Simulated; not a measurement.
# Zr2SN2: further runs on the relaxed cell

An exercise on one series of results from a longer session: the logs are not shown, and one member is left open.

Computed with an electronic-structure code (DFT PBE, scalar-relativistic, plane waves, PAW, unless a step's input says otherwise).

### Starting point

It takes space group P-3m1 (No. 164, trigonal). Conventional cell: a = 3.627 Å, b = 3.627 Å, c = 6.451 Å, α = 90.00°, β = 90.00°, γ = 120.00°. Zr (site symmetry 3m) is surrounded by 4 N at 2.14 to 2.18 Å and 3 S at 2.83 Å. S (site symmetry -3m) has 6 Zr at 2.83 Å as nearest neighbours. N (site symmetry 3m) has 4 Zr at 2.14 to 2.18 Å as nearest neighbours.

Structure file:

```
CELL_PARAMETERS angstrom
3.62655 0.00000 0.00000
-1.81328 3.14069 0.00000
0.00000 0.00000 6.45065
ATOMIC_POSITIONS crystal
Zr 0.66667 0.33333 0.29607
Zr 0.33333 0.66667 0.70393
S 0.00000 0.00000 0.00000
N 0.66667 0.33333 0.63479
N 0.33333 0.66667 0.36521
```

This cell was relaxed beforehand with the same method: volume 14.69 Å³/atom, gap on the mesh 0.60 eV.

The first run:

The input, input.yaml:

```yaml
crystal:
  lattice:
    - [3.6265510766, 0.0, 0.0]
    - [-1.8132755383, 3.1406853605, 0.0]
    - [0.0, 0.0, 6.4506549536]
  atoms:
    - { symbol: Zr, position: [0.6666666667, 0.3333333333, 0.2960683791] }
    - { symbol: Zr, position: [0.3333333333, 0.6666666667, 0.7039316209] }
    - { symbol: S, position: [0.0, 0.0, 0.0] }
    - { symbol: "N", position: [0.6666666667, 0.3333333333, 0.6347881022] }
    - { symbol: "N", position: [0.3333333333, 0.6666666667, 0.3652118978] }
basis:
  ecutwfc: 500
kpoints:
  mp_grid: { grid: [12, 12, 6] }
  band_path:
    path:
      - [[0.0, 0.0, 0.0], [0.5, 0.0, 0.0], [0.33333333, 0.33333333, 0.0], [0.0, 0.0, 0.0], [0.0, 0.0, 0.5], [0.5, 0.0, 0.5], [0.33333333, 0.33333333, 0.5], [0.0, 0.0, 0.5]]
      - [[0.5, 0.0, 0.5], [0.5, 0.0, 0.0]]
      - [[0.33333333, 0.33333333, 0.5], [0.33333333, 0.33333333, 0.0]]
    npoints: 14
hamiltonian:
  xc: r2scan
scf:
  occupations: { method: gaussian, width: 0.02 }
output:
  forces: true
  stress: true
  eigenvalues: true
  populations: true
  dos: { projected: true, de: 0.02, nscf_kmesh: { grid: [18, 18, 9] } }
  bader: true
```

Steps of the session up to this table: The same geometry with r2SCAN; Seeking the band edges over the whole zone (r2SCAN); Levels beside the edges (r2SCAN); Level of theory: PBE with spin-orbit coupling; Seeking the band edges over the whole zone (PBE with spin-orbit coupling); Eigenvalues a small step from each edge (PBE with spin-orbit coupling); The same geometry with LDA.

One of the session's tables, all rows but one given; the rest of the session is left out.

| level | gap (eV) | pressure (GPa) |
| --- | --- | --- |
| PBE | 0.60 | 0.0 |
| r2SCAN | ? | ? |
| PBE with spin-orbit coupling | 0.60 | 0.0 |
| LDA | 0.52 | -8.9 |

Q: Estimate the row for r2SCAN from the others.

The run gave: gap (eV): 0.89; pressure (GPa): -1.3. In the column «gap (eV)» it is the highest.

All at the geometry relaxed with the first. The spin-orbit run may use another mesh or path, so its gap and time are not quite like for like.

Timing: 8 of the runs behind this (inputs of 5 atoms) took 15 s to 1.9 min of wall time each (median 68 s), on one thread (processor not recorded). Of these: PBE cell relaxation, 35 s; LDA single point, 69 s; r2SCAN single point, 93 s; PBE single point with spin-orbit coupling, 1.9 min. Each time covers all that its run computed. The program was a development build.
